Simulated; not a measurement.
**ZrGeS under pressure: fit and missing row**

ZrGeS, P4/nmm, a = 3.637 Å, c = 8.078 Å. The structure is a COD entry; whether it is the stable form wasn't checked. The program: r2SCAN, PAW, 500 eV, Γ-centred 10×10×6 mesh on 6 atoms, Gaussian smearing 0.10 eV; no spin polarisation. Cell and atoms are relaxed at each pressure, and no other structure is tried, so the rows at high pressure may lie past a change of phase.

| V (Å³/atom) | P (GPa) |
| --- | --- |
| 13.648 | 60.01 |
| 15.101 | 30.01 |
| 16.188 | 14.97 |
| ? | 8.00 |
| 17.418 | 2.99 |
| 17.813 | 0.00 |
| 18.268 | -3.02 |

Take V0 = 17.813 Å³/atom, fit the third-order Birch–Murnaghan form to the other rows, and predict the missing volume.

With the Eulerian strain f = ½[(V0/V)^(2/3) − 1] and y = P/[3f(1 + 2f)^(5/2)], the form is the line y = B0 + 1.5 B0 (B0′ − 4) f. Rows (f, y): 0.09715, 132.1; 0.05820, 130.5; 0.03292, 129.2; 0.00753, 127.5; -0.00834, 125.9. Means f = 0.03749, y = 129.04; Σ(Δf)² = 0.007007, ΣΔfΔy = 0.4021; the slope is their ratio. y = 126.9 + 57.39 f GPa, so B0 = 126.9 GPa and B0′ = 4 + 2 × (57.39)/(3 × 126.9) = 4.30. P = 8.00 GPa is met at f = 0.01898 (y = 127.99), so V = V0 (1 + 2f)^(−3/2) = 16.845 Å³/atom. The run gave 16.848 Å³/atom, so the fit is 0.003 Å³/atom too low, within the rms miss on the fitted rows (0.004 Å³/atom).

Run times: 7 of the runs behind this (inputs of 6 atoms) took 1.8 to 3 min of wall time each (median 2.6 min), on 1 to 2 threads of Arm Neoverse V1 or virtual AMD Turin (Zen 5). Among them: r2SCAN cell relaxation, 2.9 min on 2 threads. The hosts were shared, and the program was a development build.
